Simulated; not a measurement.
Density of states of BaGe2 (I4_1/amd, a = 4.796 Å, b = 4.796 Å, c = 14.718 Å, α = 90.00°, β = 90.00°, γ = 90.00°), in states per eV and primitive cell, averaged over bins of 0.5 eV. All numbers below come from DFT r2SCAN, scalar-relativistic, plane waves, PAW.

Cutoff 500 eV; k points 10×10×10 on the computed 6-atom cell (Γ-centred); Gaussian smearing, width 0.10 eV; no spin polarisation.

The cell is relaxed at this level. The states (both spins) are summed by tetrahedra on a 15×15×15 mesh at the self-consistent density. Energies are bin centres; the table starts no lower than −8 eV and ends at 6 eV, or lower where the solved bands end.

It is a metal at this level.

```
E − E_F (eV) total Ge 4p Ge 4s Ba 6s Ba 5p
       -7.80   1.85   0.57   1.19   0.03   0.04
       -7.30   0.87   0.28   0.56   0.01   0.01
       -6.80   0.76   0.26   0.47   0.00   0.01
       -6.30   0.88   0.33   0.53   0.01   0.01
       -5.80   1.54   0.59   0.88   0.03   0.02
       -5.30   0.66   0.26   0.37   0.01   0.01
       -4.80   0.29   0.11   0.17   0.00   0.00
       -4.30   0.13   0.04   0.08   0.00   0.00
       -3.80   0.07   0.04   0.02   0.00   0.00
       -3.30   3.50   3.16   0.07   0.10   0.08
       -2.80   3.95   3.64   0.06   0.08   0.08
       -2.30   1.86   1.48   0.15   0.13   0.03
       -1.80   2.40   1.97   0.12   0.16   0.05
       -1.30   5.09   4.30   0.27   0.08   0.14
       -0.80   4.44   3.55   0.34   0.03   0.08
       -0.30   2.49   1.86   0.21   0.02   0.01
        0.20   1.90   1.39   0.21   0.01   0.01
        0.70   1.86   1.28   0.26   0.02   0.01
        1.20   2.07   1.11   0.28   0.03   0.01
        1.70   2.39   1.22   0.31   0.06   0.01
        2.20   3.01   1.37   0.34   0.13   0.01
        2.70   3.88   1.43   0.30   0.26   0.01
        3.20   4.00   1.16   0.23   0.28   0.01
        3.70   5.74   1.33   0.30   0.43   0.01
        4.20   5.80   1.16   0.22   0.37   0.01
        4.70   5.63   0.91   0.17   0.41   0.01
```

The columns after the total are the main Löwdin projections on the occupied valence shells of the potentials; 1 other is left out. The rest of the total lies in those, in shells that are empty in the free atom, which aren't projected, and between the atoms.

Spin-orbit coupling is left out, which matters for the bands of heavy elements.

Cost: 1 run of about 9.4 core-minutes, on Arm Neoverse V1 (shared hosts).